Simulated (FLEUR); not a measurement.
LaN:

```xyz
4
Lattice="4.4585 0.0000 0.0000 0.0000 4.4585 0.0000 0.0000 0.0000 3.7561" Properties=species:S:1:pos:R:3 pbc="T T T"
La    0.0000    2.2292    2.7739
La    2.2292    0.0000    0.9822
N     0.0000    0.0000    0.0000
N     2.2292    2.2292    0.0000
```

The cell comes from a database or a generator and needn't be the stable form of this composition.

| Item | Value |
| --- | --- |
| Program | FLEUR MaX-R8.1 (later development tree) |
| Task | single point |
| Functional | PBEsol |
| Potentials or basis | all-electron |
| Basis | FLAPW |
| Kmax | 4.42 1/bohr |
| k mesh | 6 × 6 × 7 |
| Occupations | fermi-dirac, width 0.05 eV |
| Spin | no spin polarisation |
| Gmax | 13.7 1/bohr |
| Muffin-tin radii | La 2.51, N 1.63 bohr |
| lmax | La 10, N 8 |
| lnonsphr | La 10, N 8 |
| Local orbitals a species | La 5, N 3 |
| Max iterations | 60 |
| Mixing factor | 0.05 |
| Mixer | Anderson |
| Mixer history | 15 |

On this cell: largest force 0.137 eV/Å; band gap on the k mesh 1.62 eV, indirect (least direct gap 1.90 eV).

The same run follows on a disturbed copy (atoms moved at random, drawn with an rms of 0.05 Å):

```xyz
4
Lattice="4.4585 0.0000 0.0000 0.0000 4.4585 0.0000 0.0000 0.0000 3.7561" Properties=species:S:1:pos:R:3 pbc="T T T"
La   -0.0111    2.2897    2.7432
La    2.1897    0.0048    0.9840
N     0.0103    0.0327    0.0333
N     2.2048    2.1779    0.0578
```

**Question.** What changes?

**Answer.** The energy moves by +16.2 meV/atom; largest force 0.780 eV/Å; band gap on the k mesh 1.63 eV, indirect (least direct gap 1.87 eV).

Forces on the atoms (eV/Å):
```
La  -0.069 -0.467  0.620
La   0.210  0.195  0.035
N   -0.204 -0.273 -0.300
N    0.064  0.545 -0.355
```

Caveats: spin-orbit coupling is left out, which moves the levels of the heavy elements; an odd mesh through Γ misses points on the zone boundary, where band edges often lie.

Time and hardware: of two timed runs behind this (PBEsol single point; inputs of 4 atoms), the shorter took 61 s of wall time and the longer 11 min, on 4 MPI ranks of Intel Xeon Platinum 8488C (Sapphire Rapids). Launch command: `inpgen -f crystal.txt -profile fastHighL; mpirun -n 4 fleur_MPI -pe_per_kpt 1`. The hosts were shared with other jobs.
